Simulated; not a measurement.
## YPt$_{2}$: computed properties

Level of theory: DFT PBE, scalar-relativistic, plane waves, PAW.

Settings: cutoff 420 eV, Γ-centred mesh 8×8×8 on the computed 6-atom cell, Gaussian smearing of 0.10 eV; no spin polarisation.

The structure is relaxed at this level of theory with its symmetry kept. Whether it is the stable form of this composition wasn't checked.

```xyz
6
Lattice="0.0000 3.8476 3.8476 3.8476 0.0000 3.8476 3.8476 3.8476 0.0000" Properties=species:S:1:pos:R:3 pbc="T T T"
Y     3.8476    3.8476    3.8476
Y     5.7714    5.7714    5.7714
Pt    0.9619    0.9619    0.9619
Pt    0.9619    2.8857    2.8857
Pt    2.8857    2.8857    0.9619
Pt    2.8857    0.9619    2.8857
```

| Property | Result |
| --- | --- |
| Space group | Fd-3m (No. 227) |
| Volume per atom | 18.99 Å³ |
| Formation energy from the elements' standard states (uncorrected) | -1.092 eV/atom |
| Kohn–Sham band gap | none (metal) |
| Density of states at the Fermi level | 3.14 states/eV per cell |
| Löwdin character within 0.5 eV of the Fermi level | Pt 5d 40 %, Y 4d 31 %, Y 5s 15 %, unprojected 9 % |
| Bulk modulus | 163 GPa |
| Its pressure derivative | 4.9 |
| Bader charges (e) | Y (2 in the cell) 1.67, Pt (4 in the cell) -0.83 |

Spin-orbit coupling is left out, which matters for the bands of heavy elements.

Cost: 9 runs of about 2.7 core-minutes in all, on Intel Xeon Platinum 8488C (Sapphire Rapids) (shared hosts).